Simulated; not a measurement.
# NaInSe$_{2}$: computed properties

Method: DFT r2SCAN, scalar-relativistic, plane waves, PAW.

Settings: cutoff 500 eV, Γ-centred mesh 9×9×9 on the computed 4-atom cell, Gaussian smearing of 0.02 eV; no spin polarisation.

The structure is relaxed at this level of theory with its symmetry kept. Whether it is the stable form of this composition wasn't checked.

```cif
data_structure
_symmetry_space_group_name_H-M 'R-3m:H'
_symmetry_Int_Tables_number 166
_cell_length_a 3.9961
_cell_length_b 3.9961
_cell_length_c 20.8918
_cell_angle_alpha 90.000
_cell_angle_beta 90.000
_cell_angle_gamma 120.000
_cell_volume 288.92
loop_
_atom_site_label
_atom_site_type_symbol
_atom_site_symmetry_multiplicity
_atom_site_Wyckoff_symbol
_atom_site_fract_x
_atom_site_fract_y
_atom_site_fract_z
_atom_site_occupancy
Na1 Na 3 b 0.66667 0.33333 0.83333 1
In1 In 3 a 0.00000 0.00000 0.00000 1
Se1 Se 6 c 0.33333 0.66667 0.92612 1
```

Formation energy from the elements' standard states (uncorrected)?

-1.012 eV/atom.

Generalised Kohn–Sham band gap?

1.49 eV, indirect from (0.250, 0.383, 0.383) to F.

Löwdin character of the top 1 eV of the valence band?

Se 4p 94 %.

Löwdin character of the lowest 1 eV of the conduction band?

In 5s 45 %, Se 4p 37 %, Na 3s 8 %, unprojected 6 %.

Electron masses at the edge by Cartesian direction of the standard setting (m_e; degenerate bands sorted by energy; no spin-orbit coupling)?

x: 0.37; y: 0.27; z: 0.50.

Hole masses at the edge by Cartesian direction of the standard setting (m_e; degenerate bands sorted by energy; no spin-orbit coupling)?

x: 0.71; y: 0.31; z: 3.3.

Bulk modulus?

43 GPa.

Its pressure derivative?

4.8.

Bader charges (e)?

Na (1 in the cell) 0.86, In (1 in the cell) 1.28, Se (2 in the cell) -1.07.

Run times: 11 of the runs behind this needed 5.4 s to 1.7 min of wall time each (median 59 s), on one thread (processor not recorded). For example: r2SCAN fixed-volume relaxation (4 runs), 56 to 69 s each; r2SCAN single point, 74 s; r2SCAN cell relaxation, 1.7 min. Launch command of the longest: `dft run input.yaml --threads 1 --pin off --max-ram 2560MiB --backend cpu --events-out ev --progress --plain --runs-dir out`. This isn't a like-for-like benchmark. The program was a development build.
